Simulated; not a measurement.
**As, grey arsenic (A7): geometry optimisation**

Level of theory: DFT, r2SCAN, plane waves (500 eV) with PAW, scalar-relativistic. (PAW data from PBE, frozen cores regenerated.)

k-point mesh 10×10×10, Fermi-Dirac smearing 0.1 eV, no spin polarisation. Cell and atoms relax.

Starting structure:

```
As
1.0
     1.88080    1.08588    3.51406
    -1.88080    1.08588    3.51406
     0.00000   -2.17176    3.51406
As
2
Direct
  0.77400 0.77400 0.77400
  0.22600 0.22600 0.22600
```

Q: The pressure at the start is 1.9 GPa. By how much does the volume change?

A: From 21.53 to 28.21 Å³ per atom, 31.0 %. The final cell has a = 3.590 Å, c = 15.163 Å (c/a = 4.223).

Q: How much energy does the relaxation gain?

A: 20.6 meV per atom.

This functional, with no dispersion term, lets the cell expand far past the measured one.

Cost: the r2SCAN relaxation behind this (2 atoms in its input) took 5.5 min (wall time) on one thread (processor not recorded). The program was a development build.
